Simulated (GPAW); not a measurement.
# ZrO2 (Fm-3m) in GPAW: further runs

Aim: see how the results for ZrO2 move with the level of theory and the settings. Levels: PBE, RPBE. Tasks: single point.

All numbers are computed with GPAW 26.7.0; they aren't measurements. Logs are shortened: lines on timing, memory, paths and dates and some standing lists are left out, and cuts for length are marked. The log counts tension as positive stress, the text compression.

## (1) Starting point

The structure is cubic, space group Fm-3m (No. 225). Conventional cell: a = 5.090 Å, b = 5.090 Å, c = 5.090 Å, α = 90.00°, β = 90.00°, γ = 90.00°. Around Zr (site symmetry m-3m) lie 8 O at 2.20 Å. O (site symmetry -43m) has 4 Zr at 2.20 Å as nearest neighbours.

Measurements of this composition are mostly on another form, of space group No. 14.

## (2) Single point, PBE

Input file run.py:

```python
from ase.dft.bandgap import bandgap
from ase.io import read, write
from ase.units import Bohr, GPa
from gpaw import GPAW, PW
from gpaw.elf import elf_from_dft_calculation

atoms = read('ZrO2.xyz')

calc = GPAW(mode=PW(800),
            xc='PBE',
            kpts={'size': (9, 9, 9), 'gamma': True},
            occupations={'name': 'methfessel-paxton', 'order': 0, 'width': 0.03},
            nbands=24,
            convergence={'density': 1e-05, 'energy': 1e-05},
            maxiter=150,
            txt='gpaw.txt')
atoms.calc = calc
energy = atoms.get_potential_energy()
forces = atoms.get_forces()
stress = atoms.get_stress()
calc.write('gs.gpw')
write('result.traj', atoms)
print(f'Energy: {energy:.6f} eV')
print('Forces (eV/A):')
print(forces.round(4))
print('Stress (GPa):', (stress / GPa).round(3))
print('Fermi level:', round(calc.get_fermi_level(), 4), 'eV')
print(f'Gap: {bandgap(calc)[0]:.4f} eV, direct: {bandgap(calc, direct=True)[0]:.4f} eV')

# fields on the real-space grid
write('density.cube', atoms, data=calc.get_pseudo_density() * Bohr**3)
write('potential.cube', atoms, data=calc.get_electrostatic_potential())
write('elf.cube', atoms, data=elf_from_dft_calculation(calc).data)
```

Input file ZrO2.xyz:

```xyz
3
Lattice="0.0000000000 2.5450727058 2.5450727058 2.5450727058 0.0000000000 2.5450727058 2.5450727058 2.5450727058 0.0000000000" Properties=species:S:1:pos:R:3 pbc="T T T"
Zr     0.0000000000      0.0000000000      0.0000000000
O      3.8176090587      3.8176090587      3.8176090587
O      1.2725363529      1.2725363529      1.2725363529
```

Potentials or basis: GPAW PAW data sets (gpaw-data 1.2.1), pw.

Command:

```
> OMP_NUM_THREADS=1 python run.py
```

gpaw.txt:

```text
__  _  _
 | _ |_)|_||  |
 |__||  | ||/\| - 26.7.0

Input parameters:
  mode=PW(ecut=800.0),
  convergence={'density': 1e-05, 'energy': 1e-05},
  kpts=MonkhorstPack(size=(9, 9, 9), gamma=True),
  maxiter=150,
  nbands=24,
  occupations=Occupations(name='methfessel-paxton', order=0, width=0.03),
  xc=XC(name='PBE')

Diagonalizing LCAO Hamiltonian
Converting LCAO to pw mode

                   O

           O

       Zr

Atoms  # Å, Bohr magnetons
|   | symbol |        x |        y |        z |    initial magnetic moments |
|---|--------|----------|----------|----------|-----------------------------|
| 0 |     Zr | 0.000000 | 0.000000 | 0.000000 | ( 0.0000,  0.0000,  0.0000) |
| 1 |      O | 3.817609 | 3.817609 | 3.817609 | ( 0.0000,  0.0000,  0.0000) |
| 2 |      O | 1.272536 | 1.272536 | 1.272536 | ( 0.0000,  0.0000,  0.0000) |

Unit cell  # Å
| periodic |        x |        y |        z |  lengths |    angles |
|----------|----------|----------|----------|----------|-----------|
|      yes | 0.000000 | 2.545073 | 2.545073 | 3.599276 | 60.000000 |
|      yes | 2.545073 | 0.000000 | 2.545073 | 3.599276 | 60.000000 |
|      yes | 2.545073 | 2.545073 | 0.000000 | 3.599276 | 60.000000 |

Number of symmetries: 48
Symmetry operations  # r_c * U_cc + t_c -> r_c
|    | kind |            matrix            |
|----|------|------------------------------|
|  0 |  σ   |  1, 0, 0,  1, 0,-1,  1,-1, 0 |
|  1 |  C2  |  1, 0, 0,  1,-1, 0,  1, 0,-1 |
|  2 |  E   |  1, 0, 0,  0, 1, 0,  0, 0, 1 |
|  3 |  σ   |  1, 0, 0,  0, 0, 1,  0, 1, 0 |
|  4 |  C4  |  1, 0,-1,  1, 0, 0,  1,-1, 0 |
|  5 |  S6  |  1, 0,-1,  1,-1, 0,  1, 0, 0 |
|  6 |  σ   |  1, 0,-1,  0, 1,-1,  0, 0,-1 |
|  7 |  C3  |  1, 0,-1,  0, 0,-1,  0, 1,-1 |
|  8 |  S6  |  1,-1, 0,  1, 0, 0,  1, 0,-1 |
|  9 |  C4  |  1,-1, 0,  1, 0,-1,  1, 0, 0 |
| 10 |  C3  |  1,-1, 0,  0,-1, 1,  0,-1, 0 |
| 11 |  σ   |  1,-1, 0,  0,-1, 0,  0,-1, 1 |
| 12 |  σ   |  0, 1, 0,  1, 0, 0,  0, 0, 1 |
| 13 |  C4  |  0, 1, 0,  0, 1,-1, -1, 1, 0 |
| 14 |  C3  |  0, 1, 0,  0, 0, 1,  1, 0, 0 |
| 15 |  S6  |  0, 1, 0, -1, 1, 0,  0, 1,-1 |
| 16 |  C2  |  0, 1,-1,  1, 0,-1,  0, 0,-1 |
| 17 |  σ   |  0, 1,-1,  0, 1, 0, -1, 1, 0 |
| 18 |  S4  |  0, 1,-1,  0, 0,-1,  1, 0,-1 |
| 19 |  C4  |  0, 1,-1, -1, 1, 0,  0, 1, 0 |
| 20 |  C3  |  0, 0, 1,  1, 0, 0,  0, 1, 0 |
| 21 |  σ   |  0, 0, 1,  0, 1, 0,  1, 0, 0 |
| 22 |  S6  |  0, 0, 1,  0,-1, 1, -1, 0, 1 |
| 23 |  C4  |  0, 0, 1, -1, 0, 1,  0,-1, 1 |
| 24 |  S4  |  0, 0,-1,  1, 0,-1,  0, 1,-1 |
| 25 |  C3  |  0, 0,-1,  0, 1,-1,  1, 0,-1 |
| 26 |  C2  |  0, 0,-1,  0,-1, 0, -1, 0, 0 |
| 27 |  S6  |  0, 0,-1, -1, 0, 0,  0,-1, 0 |
| 28 |  S4  |  0,-1, 1,  1,-1, 0,  0,-1, 0 |
| 29 |  C4  |  0,-1, 1,  0, 0, 1, -1, 0, 1 |
| 30 |  C2  |  0,-1, 1,  0,-1, 0,  1,-1, 0 |
| 31 |  σ   |  0,-1, 1, -1, 0, 1,  0, 0, 1 |
| 32 |  C3  |  0,-1, 0,  1,-1, 0,  0,-1, 1 |
| 33 |  S6  |  0,-1, 0,  0, 0,-1, -1, 0, 0 |
| 34 |  S4  |  0,-1, 0,  0,-1, 1,  1,-1, 0 |
| 35 |  C2  |  0,-1, 0, -1, 0, 0,  0, 0,-1 |
| 36 |  C2  | -1, 1, 0,  0, 1, 0,  0, 1,-1 |
| 37 |  S6  | -1, 1, 0,  0, 1,-1,  0, 1, 0 |
| 38 |  S4  | -1, 1, 0, -1, 0, 1, -1, 0, 0 |
| 39 |  C3  | -1, 1, 0, -1, 0, 0, -1, 0, 1 |
| 40 |  S6  | -1, 0, 1,  0, 0, 1,  0,-1, 1 |
| 41 |  C2  | -1, 0, 1,  0,-1, 1,  0, 0, 1 |
| 42 |  C3  | -1, 0, 1, -1, 1, 0, -1, 0, 0 |
| 43 |  S4  | -1, 0, 1, -1, 0, 0, -1, 1, 0 |
| 44 |  C2  | -1, 0, 0,  0, 0,-1,  0,-1, 0 |
| 45 |  i   | -1, 0, 0,  0,-1, 0,  0, 0,-1 |
| 46 |  σ   | -1, 0, 0, -1, 1, 0, -1, 0, 1 |
| 47 |  C2  | -1, 0, 0, -1, 0, 1, -1, 1, 0 |

BZ-sampling:
  Number of BZ points: 729
  Number of IBZ points: 35

  Monkhorst-Pack size: [9, 9, 9]
  Monkhorst-Pack shift: [0, 0, 0]

K-points  # in reciprocal-cell coordinates
|     |                                coordinates |     weight |
|-----|--------------------------------------------|------------|
|   0 | (  0.00000000,   0.00000000,   0.00000000) | 0.00137174 |
|   1 | (  0.11111111,   0.11111111,   0.00000000) | 0.00823045 |
|   2 | (  0.11111111,   0.11111111,   0.11111111) | 0.01097394 |
|   3 | (  0.22222222,   0.11111111,   0.11111111) | 0.01646091 |
|   4 | (  0.22222222,   0.22222222,   0.00000000) | 0.00823045 |
|   5 | (  0.22222222,   0.22222222,   0.11111111) | 0.03292181 |
|   6 | (  0.22222222,   0.22222222,   0.22222222) | 0.01097394 |
|   7 | (  0.33333333,   0.22222222,   0.11111111) | 0.03292181 |
|   8 | (  0.33333333,   0.22222222,   0.22222222) | 0.03292181 |
|   9 | (  0.33333333,   0.33333333,  -0.33333333) | 0.01646091 |
| ... |                                            |            |
|  34 | (  0.44444444,   0.44444444,   0.44444444) | 0.01097394 |

Plane wave coefficients: 1719
Cutoff: 800.0 eV

Spin-components: 1 (collinear spins)
Bands:           24
Projectors:      16
Spin-degeneracy: 2
Datatype:        complex128

Parallelization:
  kpt:    1
  domain: 1
  band:   1

Density:
  Valence electrons: 24.0
  Components: 1
  Grid points: [24 24 24]
  Charge: 0.0  # |e|

Potential:
  Grid points: [24 24 24]

species:
  Zr:
    name:    Zirconium
    Z:       40.0
    valence: 12
    core:    28
    charge:  0.0  # [|e|]
    compensation charges:
      type: gauss
      rc: 0.40  # [Å]
      lmax: 2
    cutoffs:
      filter: 2.39  # [Å]
      core: 1.59  # [Å]
    projectors
    | kind |    occ | energy [eV] | rcut [Å] |
    |------|--------|-------------|----------|
    |   4s |  2.000 |     -54.478 |    1.323 |
    |   5s |  2.000 |      -4.438 |    1.323 |
    |   4p |  6.000 |     -32.467 |    1.334 |
    |   5p |  0.000 |      -1.470 |    1.334 |
    |   4d |  2.000 |      -3.600 |    1.244 |
    |    d |        |      23.611 |    1.244 |

    Using partial waves for Zr as LCAO basis

  O:
    name:    Oxygen
    Z:       8.0
    valence: 6
    core:    2
    charge:  0.0  # [|e|]
    compensation charges:
      type: gauss
      rc: 0.21  # [Å]
      lmax: 2
    cutoffs:
      filter: 1.17  # [Å]
      core: 0.83  # [Å]
    projectors
    | kind |    occ | energy [eV] | rcut [Å] |
    |------|--------|-------------|----------|
    |   2s |  2.000 |     -23.961 |    0.688 |
    |   2p |  4.000 |      -9.029 |    0.598 |
    |    s |        |       3.251 |    0.688 |
    |    p |        |      18.182 |    0.598 |
    |    d |        |       0.000 |    0.619 |

    Using partial waves for O as LCAO basis

Reference energy: -101975.275837  # eV

eigensolver:
  PPCG
  Converge bands: occupied
  niter=2

density mixing:
  MSR1-Mixer
  Pratt-step length: 0.05
  Maximum mixing coefficient: 0.75
  Old densities: 10
  SVD Regularization: 0.005
  Good broyden scale: 1.0
  Trust region scale: 1.0
  Backstep threshold: 4.0
  History deletion threshold: 6.0
  Fourier metric: weight=20.0, sigma=0.015

occupation numbers:
  Methfessel-Paxton:
    width: 0.0300  # eV
    order: 0

poisson solver:
  ecut: 6400.0  # eV

xc functional:
  name: PBE with 2 nearest neighbor stencil

convergence criteria:
- Maximum integral of absolute [dens]ity change: 1e-05 electrons / valence electron
- Maximum [total energy] change in last 3 cyles: 1e-05 eV / valence electron
- Maximum integral of absolute [eigenst]ate change: 4e-08 eV^2 / valence electron
maximum number of iterations: 150

SCF iterations
|iter     | |      energy | eigst |  dens |
|---------|-|-------------|-------|-------|
|iter:   1| |  -32.111726 | +0.09 |       |
|iter:   2| |  -30.937860 | -1.67 | -0.80 |
|iter:   3| |  -28.006448 | -0.83 | -0.86 |
|iter:   4| |  -27.996129 | -2.58 | -1.45 |
|iter:   5| |  -28.005850 | -2.92 | -1.70 |
|iter:   6| |  -28.005145 | -4.29 | -2.71 |
|iter:   7| |  -28.005170 | -5.79 | -3.32 |
|iter:   8| |  -28.005176c| -6.44 | -3.69 |
|iter:   9| |  -28.005176c| -8.13c| -4.66 |
|iter:  10| |  -28.005176c| -8.43c| -5.31c|

Converged in 10 steps
Energy contributions relative to reference atoms: (reference = -101975.275837)

Energy contributions:
  Kinetic:          24.807862
  Coulomb:         -28.810053
  Zero:              0.625219
  External:          0.000000
  Xc:              -24.628204
  Entropy:          -0.000000
  Spinorbit:         0.000000
  ----------------------------
  Free energy:     -28.005176
  Extrapolated:    -28.005176

dipole moment: (-18.609846, -18.609846, -18.609846)  # |e|*Ang

Fermi level: 8.738
Eigenvalues  # (at kpt = [0.000, 0.000, 0.000])
| band index |      eig [eV] | occ [0-2] |
|------------|---------------|-----------|
|          0 |       -39.958 |     2.000 |
|        ... |               |           |
|          4 |       -10.027 |     2.000 |
|          5 |        -7.465 |     2.000 |
|          6 |         2.931 |     2.000 |
|          7 |         2.931 |     2.000 |
|          8 |         2.931 |     2.000 |
|          9 |         7.615 |     2.000 |
|         10 |         7.615 |     2.000 |
|         11 |         7.615 |     2.000 |
|         12 |        11.503 |     0.000 |
|         13 |        11.503 |     0.000 |
|         14 |        14.740 |     0.000 |
|         15 |        17.501 |     0.000 |
|         16 |        17.501 |     0.000 |
|         17 |        17.501 |     0.000 |
|         18 |        22.530 |     0.000 |
|         19 |        22.530 |     0.000 |
|        ... |               |           |
|         23 |        31.878 |     0.000 |

Gap: 3.407 eV
Transition (v -> c):
  (s=0, k=29, n=11, [0.44, 0.44, -0.11]) -> (s=0, k=0, n=12, [0.00, 0.00, 0.00])
Direct/indirect transitions are different
Direct gap: 3.888 eV
Transition at: (s=0, k=0, n=11, [0.00, 0.00, 0.00])

Forces  # eV/Ang
|        x |        y |        z |
|----------|----------|----------|
| -0.00000 | -0.00000 | -0.00000 |  # Zr   0
| -0.00000 |  0.00000 | -0.00000 |  # O    1
| -0.00000 |  0.00000 | -0.00000 |  # O    2

Stress tensor  # eV/Ang^3
|         x |         y |         z |
|-----------|-----------|-----------|
| -0.010539 | -0.000000 |  0.000000 |
| -0.000000 | -0.010539 |  0.000000 |
|  0.000000 |  0.000000 | -0.010539 |

# Writing to gs.gpw (mode='')
```

It took 31 s on 1 thread of Arm Neoverse V1, shared host; peak memory 0.18 GiB.

What came out:

```
Free energy            : -28.0052 eV
Pressure               : 1.7 GPa
Band gap on the k mesh : 3.41 eV, indirect (least direct gap 3.89 eV)
```

Caveat: an odd mesh through Γ misses points on the zone boundary, where band edges often lie.

[end of part 1 of 2]
